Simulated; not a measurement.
# ScAg: molecular dynamics by PAW and LAPW

Aim: follow ScAg in time (20 steps of 2 fs at constant energy, with velocities drawn for 300 K) with PAW and LAPW. Both runs start alike, so that frozen cores can be judged against all electrons.

Program: an electronic-structure code. Level of theory: DFT LDA, scalar-relativistic. These are calculated values, not measurements.

### Step 1. The starting structure

The cell holds 4 atoms (Ag2Sc2): a = 6.824 Å, b = 3.412 Å, c = 3.412 Å, α = 90.00°, β = 90.00°, γ = 90.00°.

As a file:

```
Sc Ag
1.0
     6.82400    0.00000    0.00000
     0.00000    3.41200    0.00000
     0.00000    0.00000    3.41200
Sc Ag
2 2
Direct
  0.25000 0.50000 0.50000
  0.75000 0.50000 0.50000
  0.00000 0.00000 0.00000
  0.50000 0.00000 0.00000
```

The cell comes from a crystallographic database entry that wasn't checked; take it as a given geometry, which may be far from equilibrium.

### Step 2. Frozen-core PAW

Contents of input.yaml:

```yaml
crystal:
  lattice:
    - [6.824, 0.0, 0.0]
    - [0.0, 3.412, 0.0]
    - [0.0, 0.0, 3.412]
  atoms:
    - { symbol: Sc, position: [0.25, 0.5, 0.5] }
    - { symbol: Sc, position: [0.75, 0.5, 0.5] }
    - { symbol: Ag, position: [0.0, 0.0, 0.0] }
    - { symbol: Ag, position: [0.5, 0.0, 0.0] }
kpoints:
  mp_grid: { grid: [3, 6, 6] }
scf:
  occupations: { method: fermi_dirac, width: 0.08 }
hamiltonian:
  xc: lda
  pseudopotentials: { kind: paw }
output:
  forces: true
  stress: true
md:
  timestep: 2.0
  n_steps: 20
  ensemble: nve
  temperature: 300
  initial_velocities: maxwell_boltzmann
  seed: 301015
```

Command:

```bash
> dft run input.yaml --threads 2 --pin off --max-ram 4096MiB --backend cpu --events-out ev --progress --plain --runs-dir out
```

### Step 6. Full-potential LAPW

input.yaml, as its differences from that of step 2:

```diff
@@ -16,3 +16,3 @@
   xc: lda
-  pseudopotentials: { kind: paw }
+  pseudopotentials: { kind: all_electron, lapw: { basis_error: 0.001 } }
 output:
```

(Steps that only read results are left out.)

Q: Predict the outcome of this session. Wanted: PAW: temperature, first and last step; PAW: temperature, second half; PAW: potential energy, second half; PAW: largest change of the total energy; PAW: mean square displacement, second half; LAPW: temperature, first and last step; LAPW: temperature, second half; LAPW: potential energy, second half; LAPW: largest change of the total energy.

As calculated:

| quantity | value |
| --- | --- |
| PAW: length | 20 steps of 2 fs |
| PAW: temperature, first and last step | 300 and 100 K |
| PAW: temperature, second half | mean 167 K, from 100 to 234 K |
| PAW: potential energy, second half | +13 meV/atom from this run's first step |
| PAW: largest change of the total energy | 0.01 meV/atom |
| PAW: mean square displacement, second half | Sc 0.009, Ag 0.004 Å² |
| LAPW: length | 20 steps of 2 fs |
| LAPW: temperature, first and last step | 300 and 101 K |
| LAPW: temperature, second half | mean 167 K, from 101 to 234 K |
| LAPW: potential energy, second half | +13 meV/atom from this run's first step |
| LAPW: largest change of the total energy | 0.01 meV/atom |
| LAPW: mean square displacement, second half | Sc 0.009, Ag 0.004 Å² |

What this shows: The temperature starts at 300 K and averages 167 K in the second half, where it still falls, from 234 to 100 K. The total energy strays from its start by at most 0.01 meV/atom, under 0.1 % of the mean kinetic energy, so a step of 2 fs is short enough over this time. The farthest move is 0.12 Å, against a mean nearest distance of 3.0 Å at the start: no atom has changed site so far. From the same start the temperatures of the two runs stay within 0.1 K of each other. 40 fs on 4 atoms is far too short and small for converged averages. LAPW took about 7 times as long as PAW (12 min against 1.8 min, on a shared host and with the outputs that each input asks for).

Hardware for the timed runs behind this: 2 threads of Arm Neoverse V1. The machines were shared with other jobs. The program was a development build.
